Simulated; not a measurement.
# EuFe2As2

The computed numbers are results of PBE+U (U_eff = 6 eV on Eu 4f), scalar-relativistic (collinear spin) in a plane-wave PAW code at 420 eV, Γ-centred 6×6×6 mesh, 0.05 eV Gaussian smearing; PAW files: the program's generated set soft_2.

```xyz
5
Lattice="0.0000 2.8046 5.6376 2.8046 0.0000 5.6376 2.8046 2.8046 0.0000" Properties=species:S:1:pos:R:3 pbc="T T T"
Eu    0.0000    0.0000    0.0000
Fe    4.2069    4.2069    8.4564
Fe    1.4023    1.4023    2.8188
As    2.8046    2.8046    4.0051
As    2.8046    2.8046    7.2701
```

The chain of runs began from a cell as deposited in COD, expanded in volume. The relaxation changed the space group from Fmmm to I4/mmm (read at 0.02 Å), so the results may not describe the measured structure. The database's entry of this formula in the relaxed cell's space group, I4/mmm, not the entry of the start, has axes of 3.906 × 3.906 × 12.125 Å and 18.50 Å³/atom (2008), the relaxed one 3.966 × 3.966 × 11.275 Å and 17.74.

Magnetic state: ferromagnetic, site spin moments Eu 6.93; Fe -0.10 μB.

The run above is the reference. The same cell was run again with other input settings; several of them aren't fit for production, so the rows show the settings' effect and aren't properties of the material.

```tsv
keys changed	outcome	ΔE (meV/atom)	P (GPa)	gap on the mesh (eV)	cell moment (μB)	largest force component (eV/Å)	SCF iterations	rough core-seconds	new warnings
none (reference)	converged	0.0	0.0	metal	6.88	0.005	–	–	–
hamiltonian.xc: "pbe" → "lda"; basis.xc_grid: 1	converged	–	-8.7	metal	6.91	0.525	26	80	–
basis.ecutwfc: 420 → "800 eV"; scf.mixing.algorithm: "msr1"; scf.mixing.beta: 0.7	converged	-2.7	0.0	metal	6.88	0.005	23	160	–
hamiltonian.pseudopotentials: {"kind": "nc", "accuracy": "standard"}; basis.ecutrho_ratio: 4 → 6	refused	–	–	–	–	–	0	0.1	–
scf.algorithm: "density_mixing"	converged	0.0	0.0	metal	6.88	0.005	22	80	–
scf.mixing.preconditioner: "kerker_dos"	converged	0.0	0.0	metal	6.88	0.005	22	80	–
```

These changes also left energy (to 0.1 meV/atom), pressure, gap, moment and forces as in the reference: scf.n_extra_bands: 8.

ΔE is the energy with the smearing extrapolated to zero. It is left out where the change alters the Hamiltonian or the spin treatment. The varied runs start from atomic densities (corrected by the program's trained start where that serves), with the default search for lower states unless a row changes it, while the reference went on from a saved state, so a magnet may end in another state whatever the setting.

Question: What happens with these changes: scf.occupations.width: 0.05 → 0.3?

Answer: outcome converged, ΔE (meV/atom) 1.6, P (GPa) 0.1, gap on the mesh (eV) metal, cell moment (μB) 6.98, largest force component (eV/Å) 0.090, SCF iterations 25, rough core-seconds 70.

2 further runs (cut off, refused for memory, with changed atoms or starts, or in doubt) are left out.

Of the reference: No spin–orbit coupling, a notable omission for heavy elements. The run wasn't fully tested for a lower electronic state. Site moments are of spin, integrated over atomic spheres.

Hardware used for the timed runs behind this: 4 threads of Arm Neoverse V2. The hosts were shared with other jobs. The program was a development build.
